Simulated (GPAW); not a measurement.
The system is TiW.

```
W Ti
1.0
     1.59373   -2.25463    0.00000
     1.59373    2.25463    0.00000
     0.00000    0.00000    4.46812
W Ti
1 1
Direct
  0.50000 0.50000 0.50000
  0.00000 0.00000 0.00000
```

The cell comes from a database or a generator and needn't be the stable form of this composition.

```yaml
Program: GPAW 26.7.0
Task: relaxation of cell and atoms
Functional: PBEsol
Potentials_or_basis: PAW data sets generated in the run's folder for this functional
Cutoff: 600 eV
Basis: pw
k_mesh: 7 × 7 × 5
Occupations: fermi-dirac, width 0.05 eV
Spin: no spin polarisation
```

At the start: pressure -5.3 GPa; volume 16.06 Å³/atom.

How do energy, volume and symmetry change on relaxing?

Over 5 steps the energy falls by 6.0 meV/atom and the volume is 15.64 Å³/atom (-2.6 %); space group Cmmm (No. 65, to 0.05 Å).

Step by step:
```
step  energy change (eV)  largest force (eV/Å)  pressure (GPa)  volume (Å³)
   1              0.0000                0.0000           -5.27        32.11
   2             -0.0086                0.0000           -3.07        31.75
   3             -0.0120                0.0000            0.11        31.26
   4             -0.0120                0.0000            0.06        31.27
   5             -0.0121                0.0000           -0.07        31.28
```

Final structure:
```
CELL_PARAMETERS angstrom
1.56973 -2.24043 0.00000
1.56973 2.24043 0.00000
0.00000 0.00000 4.44651
ATOMIC_POSITIONS crystal
W 0.50000 0.50000 0.50000
Ti 0.00000 0.00000 0.00000
```

Caveat: the real-space grid changes only in steps as the cell moves.

Cost: the PBEsol cell relaxation behind this (2 atoms in its input) took 83 s of wall time on one thread of Arm Neoverse V2. The host was shared, so the time is rough.
